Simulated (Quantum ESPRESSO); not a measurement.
CrCuO2 under changes of volume

One of the cells (10.911 Å³/atom); the others are scaled copies at fixed shape and fractional positions:

```
Cu Cr O
1.0
     1.48670    0.85835    5.70000
    -1.48670    0.85835    5.70000
     0.00000   -1.71669    5.70000
Cu Cr O
1 1 2
Cartesian
  0.0000 0.0000 0.0000
  0.0000 0.0000 8.5500
  0.0000 0.0000 15.2546
  0.0000 0.0000 1.8454
```

* Program: Quantum ESPRESSO 7.5
* Functional: LDA
* Potentials or basis: GBRV 1.5 LDA
* Cutoff: 762 eV
* Density cutoff: 6095 eV
* k mesh: 7 × 7 × 7
* Occupations: fermi-dirac, width 0.05 eV
* Spin: collinear spin, ferromagnetic start
* Starting moments: [0.6, 3.0, 0.0, 0.0] μB

```csv
volume (Å³/atom),energy over the lowest point (meV/atom),pressure (GPa),gap on the mesh (eV)
10.256,1.10,2.8,0.61
10.474,0.00,-1.7,0.68
10.692,?,?,?
10.911,14.69,-9.4,0.81
11.129,29.28,-12.6,0.87
11.347,48.00,-15.4,0.84
11.565,70.40,-18.0,0.81
```

Task: What does the run at 10.692 Å³/atom give?

Result: Energy over the lowest point 4.73 meV/atom; pressure -5.8 GPa; gap on the mesh 0.75 eV.

Worked out: A Birch-Murnaghan fit of order 3 (a polynomial in V^(-2/3)) to the other rows has its minimum at 10.40 Å³/atom with B0 = V·E''(V) = 212 GPa and B' = 4.5 at fixed shape and positions, which overstates the stiffness. It gives 4.72 meV/atom at 10.692 Å³/atom, against the run's 4.73, and -dE/dV = -5.5 GPa, against -5.8. A parabola through the other rows of the gap, of slope 2.97 eV per unit of ln V there, gives 0.77 eV, against the run's 0.75.

Energies are extrapolated to zero smearing.

Caveats: an odd mesh through Γ misses points on the zone boundary, where band edges often lie; only a ferromagnetic start was run, and an antiferromagnetic order may lie lower in energy.

Time and hardware: 7 timed runs behind this (LDA single point; inputs of 4 atoms) took 2.4 to 3.4 min of wall time each (median 2.6 min), on 2 MPI ranks of AMD EPYC 7R43 (Zen 3). Launch command: `OMP_NUM_THREADS=1 mpirun -n 2 pw.x -nk 2 -in pw.in > pw.out`. The hosts were shared with other jobs.
